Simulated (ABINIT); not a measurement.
# AgRhO2 (R-3m) in ABINIT: reference runs

How does AgRhO2 come out in PBE? The cell is run as given.

Program: ABINIT 10.8.3 (patched build). These are calculated values, not measurements. Logs are shortened: lines on timing, memory, paths and dates and some standing lists are left out, and cuts for length are marked. The log counts tension as positive stress, the text compression.

## 1. Starting point

It takes space group R-3m (No. 166, trigonal). The conventional cell has a = 3.118 Å, b = 3.118 Å, c = 18.999 Å, α = 90.00°, β = 90.00°, γ = 120.00°. Ag (site symmetry -3m) has 2 O at 2.15 Å as nearest neighbours. Rh (site symmetry -3m) has 6 O at 2.07 Å as nearest neighbours. O (site symmetry 3m) is surrounded by 3 Rh at 2.07 Å and 1 Ag at 2.15 Å.

The cell comes from a database or a generator and needn't be the stable form of this composition.

## 2. Single point, PBE

Input file run.abi:

```
# Pseudopotentials
pp_dirpath "./"
pseudos "Ag.GGA_PBE-JTH.xml, Rh.GGA_PBE-JTH.xml, O.GGA_PBE-JTH.xml"

# Structure
structure "poscar:POSCAR"
natom 4

# Plane-wave basis
ecut 23.0
pawecutdg 45.0

# k points
kptopt 1
ngkpt 10 10 10
nshiftk 1
shiftk 0.0 0.0 0.0

# Exchange and correlation
ixc 11

# Bands and occupations
nband 24
occopt 3
tsmear 0.00183747

# SCF cycle
nstep 100
tolvrs 1.0e-9

# Output
iomode 3
prtwf 0
prtden 0
prteig 0
prtebands 0
```

Input file POSCAR:

```
AgRhO2
1.0
    1.5592178274      0.9002148324      6.3331222100
   -1.5592178274      0.9002148324      6.3331222100
    0.0000000000     -1.8004296647      6.3331222100
Ag Rh O
1 1 2
Direct
    0.0000000000      0.0000000000      0.0000000000  Ag
    0.5000000000      0.5000000000      0.5000000000  Rh
    0.1130250000      0.1130250000      0.1130250000  O
    0.8869750000      0.8869750000      0.8869750000  O
```

Potentials or basis: JTH PAW PBE v2.0.

Launch:

```sh
$ abinit run.abi > log 2>&1
```

run.abo:

```text
.Version 10.8.3 of ABINIT
 Symmetries : space group R-3 m (#166); Bravais hR (rhombohedral)
================================================================================
 Values of the parameters that define the memory need of the present run
     intxc =       0    ionmov =       0      iscf =      17    lmnmax =      18
     lnmax =       6     mgfft =      54  mpssoang =       3    mqgrid =    3001
     natom =       4  nloc_mem =       2    nspden =       1   nspinor =       1
    nsppol =       1      nsym =      12    n1xccc =       1    ntypat =       3
    occopt =       3   xclevel =       2
       mpw =        1916          nfft =      157464          nkpt =         116
 PAW method is used; the additional fine FFT grid is defined by:
   mgfftf=        80    nfftf =    512000
================================================================================
================================================================================

--------------------------------------------------------------------------------
------------- Echo of variables that govern the present computation ------------
--------------------------------------------------------------------------------
 -outvars: echo values of preprocessed input variables --------
            acell      1.0000000000E+00  1.0000000000E+00  1.0000000000E+00 Bohr
              amu      1.07868200E+02  1.02905500E+02  1.59994000E+01
             ecut      2.30000000E+01 Hartree
                       outvar_i_n : Printing only first  50 k-points.
              ixc          11
                       outvar_i_n : Printing only first  50 k-points.
         kptrlatt       10    0    0      0   10    0      0    0   10
          kptrlen      5.89298933E+01
            natom           4
            nband          24
            ngfft          54      54      54
          ngfftdg          80      80      80
             nkpt         116
            nstep         100
             nsym          12
           ntypat           3
                       prtocc : prtvol=0, do not print more k-points.
           occopt           3
        pawecutdg      4.50000000E+01 Hartree
         pawxcdev           0
           prtden           0
        prtebands           0
           prteig           0
            prtwf           0
            rprim      2.9464946644E+00  1.7011594877E+00  1.1967866499E+01
                      -2.9464946644E+00  1.7011594877E+00  1.1967866499E+01
                       0.0000000000E+00 -3.4023189752E+00  1.1967866499E+01
          spgroup         166
           tolvrs      1.00000000E-09
           tsmear      1.83747000E-03 Hartree
            typat      1  2  3  3
           useylm           1
                       outvars : Printing only first  50 k-points.
           xangst      0.0000000000E+00  0.0000000000E+00  0.0000000000E+00
                       0.0000000000E+00  5.0000059476E-11  9.4996833150E+00
                      -6.7650222127E-18  1.1302509872E-11  2.1474034134E+00
                      -9.8283984824E-17  8.8697293382E-11  1.6851963217E+01
            xcart      0.0000000000E+00  0.0000000000E+00  0.0000000000E+00
                       0.0000000000E+00  9.4486418689E-11  1.7951799748E+01
                      -1.2784039218E-17  2.1358648193E-11  4.0580043331E+00
                      -1.8572981388E-16  1.6761359260E-10  3.1845595163E+01
             xred      0.0000000000E+00  0.0000000000E+00  0.0000000000E+00
                       5.0000000000E-01  5.0000000000E-01  5.0000000000E-01
                       1.1302500000E-01  1.1302500000E-01  1.1302500000E-01
                       8.8697500000E-01  8.8697500000E-01  8.8697500000E-01
            znucl       47.00000   45.00000    8.00000

================================================================================

 chkinp: Checking input parameters for consistency.

================================================================================
== DATASET  1 ==================================================================

--- !DatasetInfo
iteration_state: {dtset: 1, }
dimensions: {natom: 4, nkpt: 116, mband: 24, nsppol: 1, nspinor: 1, nspden: 1, mpw: 1916, }
cutoff_energies: {ecut:  23.0, pawecutdg:  45.0, }
electrons: {nelect:   4.00000000E+01, charge:   0.00000000E+00, occopt:   3.00000000E+00, tsmear:   1.83747000E-03, }
meta: {optdriver: 0, ionmov: 0, optcell: 0, iscf: 17, paral_kgb: 0, }
...

 Exchange-correlation functional for the present dataset will be:
  GGA: Perdew-Burke-Ernzerhof functional - ixc=11
  J.P.Perdew, K.Burke, M.Ernzerhof, PRL 77, 3865 (1996)

[... 102 lines left out ...]
- [  1.1302E-01,   1.1302E-01,   1.1302E-01,  O]
- [  8.8697E-01,   8.8697E-01,   8.8697E-01,  O]
cartesian_forces: # hartree/bohr
- [ -0.00000000E+00,  -0.00000000E+00,  -0.00000000E+00, ]
- [ -0.00000000E+00,  -0.00000000E+00,  -0.00000000E+00, ]
- [ -2.41591449E-19,   2.00581239E-19,   3.72003428E-03, ]
- [  2.41591449E-19,  -2.00581239E-19,  -3.72003428E-03, ]
force_length_stats: {min:   0.00000000E+00, max:   3.72003428E-03, mean:   1.86001714E-03, }
...

 Integrated electronic density in atomic spheres:
 ------------------------------------------------
 Atom  Sphere_radius  Integrated_density
    1        2.51516          9.72971305
    2        2.21251         14.81202669
    3        1.41465          4.49365607
    4        1.41465          4.49365607

================================================================================

 ----iterations are completed or convergence reached----

 Mean square residual over all n,k,spin=   68.018E-10; max=  84.823E-07
 reduced coordinates (array xred) for    4 atoms
       0.000000000000      0.000000000000      0.000000000000
       0.500000000000      0.500000000000      0.500000000000
       0.113025000000      0.113025000000      0.113025000000
       0.886975000000      0.886975000000      0.886975000000
 rms dE/dt=  3.1481E-02; max dE/dt=  4.4521E-02; dE/dt below (all hartree)
    1       0.000000000000      0.000000000000      0.000000000000
    2       0.000000000000      0.000000000000      0.000000000000
    3      -0.044520873650     -0.044520873650     -0.044520873650
    4       0.044520873650      0.044520873650      0.044520873650

 cartesian coordinates (angstrom) at end:
    1      0.00000000000000     0.00000000000000     0.00000000000000
    2      0.00000000000000     0.00000000005000     9.49968331500000
    3     -0.00000000000000     0.00000000001130     2.14740341335575
    4     -0.00000000000000     0.00000000008870    16.85196321664425

 cartesian forces (hartree/bohr) at end:
    1     -0.00000000000000    -0.00000000000000    -0.00000000000000
    2     -0.00000000000000    -0.00000000000000    -0.00000000000000
    3     -0.00000000000000     0.00000000000000     0.00372003428135
    4      0.00000000000000    -0.00000000000000    -0.00372003428135
 frms,max,avg= 1.5186976E-03 3.7200343E-03   0.000E+00  0.000E+00  0.000E+00 h/b

 cartesian forces (eV/Angstrom) at end:
    1     -0.00000000000000    -0.00000000000000    -0.00000000000000
    2     -0.00000000000000    -0.00000000000000    -0.00000000000000
    3     -0.00000000000000     0.00000000000000     0.19129185395951
    4      0.00000000000000    -0.00000000000000    -0.19129185395951
 frms,max,avg= 7.8094572E-02 1.9129185E-01   0.000E+00  0.000E+00  0.000E+00 e/A
 length scales=  1.000000000000  1.000000000000  1.000000000000 bohr
              =  0.529177210544  0.529177210544  0.529177210544 angstroms
 Fermi (or HOMO) energy (hartree) =   0.22728   Average Vxc (hartree)=  -0.41368
 Eigenvalues (hartree) for nkpt= 116  k points:
 kpt#   1, nband= 24, wtk=  0.00100, kpt=  0.0000  0.0000  0.0000 (reduced coord)
  -2.66816   -1.48825   -1.48825   -1.48450   -0.50120   -0.45322   -0.05812   -0.01407
  -0.01407    0.03620    0.07477    0.07477    0.08311    0.10026    0.10026    0.11758
   0.11758    0.16178    0.16178    0.18284    0.26241    0.32254    0.32254    0.42597
      occupation numbers for kpt#   1
   2.00000    2.00000    2.00000    2.00000    2.00000    2.00000    2.00000    2.00000
   2.00000    2.00000    2.00000    2.00000    2.00000    2.00000    2.00000    2.00000
   2.00000    2.00000    2.00000    2.00000    0.00000    0.00000    0.00000    0.00000
 prteigrs : prtvol=0 or 1, do not print more k-points.

--- !EnergyTerms
iteration_state     : {dtset: 1, }
comment             : Components of total free energy in Hartree
kinetic             :  4.00632027978854E+01
hartree             :  5.44810685962248E+01
xc                  : -2.31168509074102E+01
Ewald energy        : -1.25925452029317E+02
psp_core            :  7.96169496692285E+00
local_psp           : -1.63720435947774E+02
PAW spherical_terms :  2.83908317056661E+01
internal            : -1.81865940817801E+02
'-kT*entropy'       : -1.35395498774343E-05
total_energy        : -1.81865954357351E+02
total_energy_eV     : -4.94882472901184E+03
...

--- !EnergyTermsDC
iteration_state     : {dtset: 1, }
comment             : '"Double-counting" decomposition of free energy'
band_energy         : -1.37676896774465E+01
Ewald energy        : -1.25925452029317E+02
psp_core            :  7.96169496692285E+00
xc_dc               : -5.95860586671258E+01
PAW spherical_terms :  9.45156619431940E+00
internal            : -1.81865939212647E+02
'-kT*entropy'       : -1.35395498774343E-05
total_energy_dc     : -1.81865952752197E+02
total_energy_dc_eV  : -4.94882468533335E+03
...

--- !EnergyTermsWithPAWCore
iteration_state     : {dtset: 1, }
comment             : 'Components of total free energy, including PAW core contributions'
Total energy        : -1.02509661466562E+04
Total energy DC     : -1.02509661450510E+04
Total energy (eV)   : -2.78942999211137E+05
Total energy DC (eV): -2.78942999167458E+05
...

 Cartesian components of stress tensor (hartree/bohr^3)
  sigma(1 1)=  9.53206634E-05  sigma(3 2)= -1.16916053E-13
  sigma(2 2)=  9.53206638E-05  sigma(3 1)=  0.00000000E+00
  sigma(3 3)=  1.08351294E-04  sigma(2 1)=  0.00000000E+00

-Cartesian components of stress tensor (GPa)         [Pressure= -2.9322E+00 GPa]
- sigma(1 1)=  2.80443074E+00  sigma(3 2)= -3.43978903E-09
- sigma(2 2)=  2.80443075E+00  sigma(3 1)=  0.00000000E+00
- sigma(3 3)=  3.18780512E+00  sigma(2 1)=  0.00000000E+00

== END DATASET(S) ==============================================================
================================================================================

 -outvars: echo values of variables after computation  --------
            acell      1.0000000000E+00  1.0000000000E+00  1.0000000000E+00 Bohr
           etotal     -1.8186595275E+02
            fcart     -0.0000000000E+00 -0.0000000000E+00 -0.0000000000E+00
                      -0.0000000000E+00 -0.0000000000E+00 -0.0000000000E+00
                      -2.4159144901E-19  2.0058123857E-19  3.7200342813E-03
                       2.4159144901E-19 -2.0058123857E-19 -3.7200342813E-03
            rprim      2.9464946644E+00  1.7011594877E+00  1.1967866499E+01
                      -2.9464946644E+00  1.7011594877E+00  1.1967866499E+01
                       0.0000000000E+00 -3.4023189752E+00  1.1967866499E+01
           strten      9.5320663394E-05  9.5320663788E-05  1.0835129369E-04
                      -1.1691605285E-13  0.0000000000E+00  0.0000000000E+00
           xangst      0.0000000000E+00  0.0000000000E+00  0.0000000000E+00
                       0.0000000000E+00  5.0000059476E-11  9.4996833150E+00
                      -6.7650222127E-18  1.1302509872E-11  2.1474034134E+00
                      -9.8283984824E-17  8.8697293382E-11  1.6851963217E+01
             xred      0.0000000000E+00  0.0000000000E+00  0.0000000000E+00
                       5.0000000000E-01  5.0000000000E-01  5.0000000000E-01
                       1.1302500000E-01  1.1302500000E-01  1.1302500000E-01
                       8.8697500000E-01  8.8697500000E-01  8.8697500000E-01
 Calculation completed.
```

Run time: 11 min. Hardware: 1 thread of Intel Xeon Platinum 8488C (Sapphire Rapids), shared host; peak memory 0.46 GiB.

Results:

```
Free energy                                           : -4948.8247 eV
Pressure                                              : -2.9 GPa
Largest force                                         : 0.191 eV/Å
Band gap on the k mesh                                : 0.43 eV, indirect (least direct gap 0.61 eV)
Valence electrons inside the program's atomic spheres : Ag 9.73; Rh 14.81; O 4.49
```

Forces in eV/Å, atoms in the order of the input:
```
Ag   0.000  0.000  0.000
Rh   0.000  0.000  0.000
O    0.000  0.000  0.191
O    0.000  0.000 -0.191
```

Stress tensor (GPa, compression positive):
```
-2.80  0.00  0.00
 0.00 -2.80  0.00
 0.00  0.00 -3.19
```

Levels at points of the mesh, in eV from the valence-band top:
| k point | band 18 | band 19 | band 20 | band 21 | band 22 | band 23 |
| --- | --- | --- | --- | --- | --- | --- |
| (0.00, 0.00, 0.00) | -1.51 | -1.51 | -0.94 | 1.22 | 2.86 | 2.86 |
| (0.50, 0.00, 0.00) | -1.25 | -0.69 | -0.40 | 1.97 | 2.64 | 2.67 |
| (0.50, 0.50, 0.00) | -0.91 | -0.69 | -0.29 | 1.91 | 2.55 | 2.76 |
| (0.50, 0.50, 0.50) | -1.53 | -1.53 | -0.01 | 1.93 | 2.73 | 2.73 |

A k mesh can miss the band edges. PBE gaps usually lie below the measured ones, often by a third to a half.

[end of part 1 of 2]
